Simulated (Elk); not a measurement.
# An inverse problem

Cell vectors (Å):

```
-1.8050  1.8050  1.8050
 1.8050 -1.8050  1.8050
 1.8050  1.8050 -1.8050
```

```json
{"atom": "X", "a": "0.0000", "b": "0.0000", "c": "0.0000"}
```

All numbers below come from PBEsol, all-electron APW+lo in Elk 11.2.3 with local patches, scalar-relativistic. k mesh 20×20×20, line width of 0.109 eV, RKmax 7.5.

Independent-particle optical response of a crystal from Kohn-Sham bands on the k mesh, Lorentzian lines, Drude term, no local fields or excitons; Cartesian axes as in the cell vectors.

| Item | Value |
| --- | --- |
| Line width | 0.1088 eV |
| Further gaussian width | 0.3 eV |

```tsv
photon energy (eV)	dielectric imag xx
1.2	13.58
2.4	8.41
3.6	11.76
4.8	11.92
6	5.35
7.2	4.71
8.4	3.62
9.6	2.44
10.8	1.9
12	2.19
13.2	0.96
14.4	0.61
15.6	0.59
16.8	0.53
18	0.29
19.2	0.24
20.4	0.22
21.6	0.17
22.8	0.18
24	0.19
25.2	0.15
26.4	0.17
27.6	0.14
28.8	0.16
30	0.51
```

Problem. All X atoms are one element. Which one was computed?

Solution. Hf; the crystal is Hf (Im-3m, a database entry that needn't be its stable phase).

Caveats: this read-out of Elk was held against a second program or published values on a few crystals only; spectra summed at the mesh points alone; no spin-orbit coupling on heavy atoms.

Timing: the Elk run behind this took 29 s (wall time) on one thread of Arm Neoverse V2. The command was `OMP_NUM_THREADS=1 elk`. The host was shared with other jobs, which can slow a run.
